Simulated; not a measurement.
A 2-atom cell of BiSb (R3m) from a materials database: a single-point calculation (r2SCAN). The cell was relaxed with r2SCAN+rVV10 and then strained (uniaxial -0.58 % along z, other directions held), with the atoms relaxed again with r2SCAN+rVV10; k points keep the names of the unstrained zone.

Input file:
```yaml
crystal:
  lattice:
    - [2.218016995, 1.2805727092, 3.8982356268]
    - [-2.218016995, 1.2805727092, 3.8982356268]
    - [0.0, -2.5611454183, 3.8982356268]
  atoms:
    - { symbol: Sb, position: [0.7674044849, 0.7674044849, 0.7674044849] }
    - { symbol: Bi, position: [0.2325941651, 0.2325941651, 0.2325941651] }
kpoints:
  mp_grid: { grid: [8, 8, 8] }
  band_path:
    path:
      - [0.0, 0.0, 0.0]
      - [-0.5, -0.5, -0.5]
      - [-0.5, -0.2377763215, -0.7622236785]
      - [-0.2377763215, 0.2377763215, -0.5]
      - [0.0, 0.0, -0.5]
      - [0.0, 0.3688881607, -0.3688881607]
      - [-0.3688881607, 0.0, -0.6311118393]
      - [-0.5, 0.0, -0.5]
      - [-0.5, -0.4475552643, -0.5524447357]
      - [0.203125, 0.234375, 0.375]
      - [-0.009115, 0.00651, -0.498698]
    npoints: 1
hamiltonian:
  xc: r2scan
scf:
  occupations: { method: fermi_dirac, width: 0.02 }
  n_extra_bands: 4
output:
  forces: true
  stress: true
  eigenvalues: true
```

Run as `dft run input.yaml --threads 4 --pin off --max-ram 4608MiB --backend cpu --events-out ev --progress --plain --runs-dir out`. It took 9.4 s on 4 threads of Intel(R) Xeon(R) Processor @ 2.70GHz, on a shared host, load about 0.9 per core; peak host memory 0.66 GiB.

The output, standing remarks left out:
```
Pseudopotential: Sb, paw, valence charge 15, recommended cutoff 500 eV (meta_gga)
Pseudopotential: Bi, paw, valence charge 15, recommended cutoff 500 eV (meta_gga)
Functional definition: r2SCAN
Crystal: 2 atoms, lattice volume = 66.434 Å³
Basis set: ecut = 500 eV, 1659 PW (Γ)
Bands: 19, of which v1, the nominal top of the filled ones, is band 15 counted from 1 (14 counted from 0)
Symmetry: 6 space group operations
Space group: R3m (ITA 160)
k-points: 65 of 512 (time reversal used)
SCF iter   1: HF=-18910.196487 eV  Δρ=4.29e-3  dr2=6.90e-3
preconditioner: auto → none  [σ=0.020 eV  ℏωp=14.4 eV]
SCF iter   2: HF=-18910.204786 eV  Δρ=1.93e-3  dr2=1.08e-3
SCF iter   3: HF=-18910.205847 eV  Δρ=6.68e-4  dr2=1.57e-4
SCF iter   4: HF=-18910.205962 eV  Δρ=1.31e-4  dr2=1.64e-5
SCF iter   5: HF=-18910.205974 eV  Δρ=3.57e-5  dr2=8.63e-7
SCF iter   6: HF=-18910.205974 eV  Δρ=1.41e-5  dr2=1.17e-7
SCF iter   7: HF=-18910.205974 eV  Δρ=5.08e-6  dr2=9.12e-9
SCF 1 converged in 7 iterations: F = -18910.205974 eV  dr2 = 9.12e-9
SCF converged after 7 iterations
Free energy (F): -18910.205974 eV
Internal energy: -18910.205779 eV  (E = F + TS)
E sigma→0 (E₀):  -18910.205877 eV
Entropy (-TS):   -0.000195 eV (-0.097 meV/atom)
Fermi energy:    9.567359 eV
--- Forces (eV/Å), atoms counted from 1 ---
  atom   1  Sb      0.00000      0.00000    -0.04256
  atom   2  Bi      0.00000      0.00000      0.04246
--- Stress (GPa, compression-positive) ---
        0.996177       0.000000       0.000000
        0.000000       0.996177       0.000000
        0.000000       0.000000       1.149066
  P = ⅓ Tr σ = 1.0471 GPa (10.471 kbar)
```

bands.tsv, columns around the gap (it counts bands from 0):
```tsv
# k_distance	band_10	band_11	band_12	band_13	band_14	band_15	band_16	band_17	band_18
# fermi_ev = 9.567359
# [0, 0, 0] at k_distance = 0.000000
# [-0.5, -0.5, -0.5] at k_distance = 0.805901
# [-0.5, -0.2377763215, -0.7622236785] at k_distance = 1.548727
# [-0.2377763215, 0.2377763215, -0.5] at k_distance = 2.189343
# [0, 0, -0.5] at k_distance = 2.862915
# [0, 0.3688881607, -0.3688881607] at k_distance = 3.456859
# [-0.3688881607, 0, -0.6311118393] at k_distance = 4.021739
# [-0.5, 0, -0.5] at k_distance = 4.393152
# [-0.5, -0.4475552643, -0.5524447357] at k_distance = 5.136479
# [0.203125, 0.234375, 0.375] at k_distance = 6.437307
# [-0.009115, 0.00651, -0.498698] at k_distance = 7.718554
# levels_relative_to = fermi_ev
0.000	-13.459	-6.187	-1.885	-1.609	-1.609	2.326	2.939	2.939	5.945
0.806	-12.239	-9.372	-1.051	-1.051	-0.646	0.541	0.541	1.178	7.419
1.549	-11.285	-9.309	-4.648	-4.494	-0.728	0.948	5.063	5.133	6.391
2.189	-11.285	-9.309	-4.648	-4.494	-0.728	0.948	5.063	5.133	6.391
2.863	-11.639	-9.837	-1.745	-1.732	-0.409	0.041	0.563	0.959	7.978
3.457	-11.285	-9.361	-4.932	-2.911	-2.766	2.980	3.326	4.897	6.094
4.022	-11.285	-9.361	-4.932	-2.911	-2.766	2.980	3.326	4.897	6.094
4.393	-11.525	-8.631	-5.161	-3.484	-3.392	2.213	5.118	5.827	7.098
5.136	-12.178	-9.335	-2.234	-1.506	-0.141	0.258	1.240	2.207	7.050
6.437	-12.692	-8.184	-3.144	-1.235	-0.003	0.501	1.195	3.668	5.698
7.719	-11.638	-9.836	-1.765	-1.741	-0.418	0.045	0.567	0.999	7.978
```
In order the rows are Γ, T, H₂, H₀, L, S₀, S₂, F, (-1/2, -0.448, -0.552), (0.203, 0.234, 3/8), (-0.009, 0.007, -0.499).

r2SCAN gives an indirect gap of 0.04 eV, from k = (0.203, 0.234, 3/8) to L; the least direct gap is 0.40 eV at k = (-1/2, -0.448, -0.552). (With 0.02 eV of smearing so small a gap leaves both edges partly filled, and it could close between the points sampled.) With the atoms held, the mean pressure is +1.05 GPa (compression positive). The largest force is 0.04 eV/Å.

Calculated for a static, non-magnetic cell.

Spin-orbit coupling is left out; in compounds of Pb, Bi, Tl or Hg it can lower a gap by up to about 1 eV, split its edges or invert the bands.
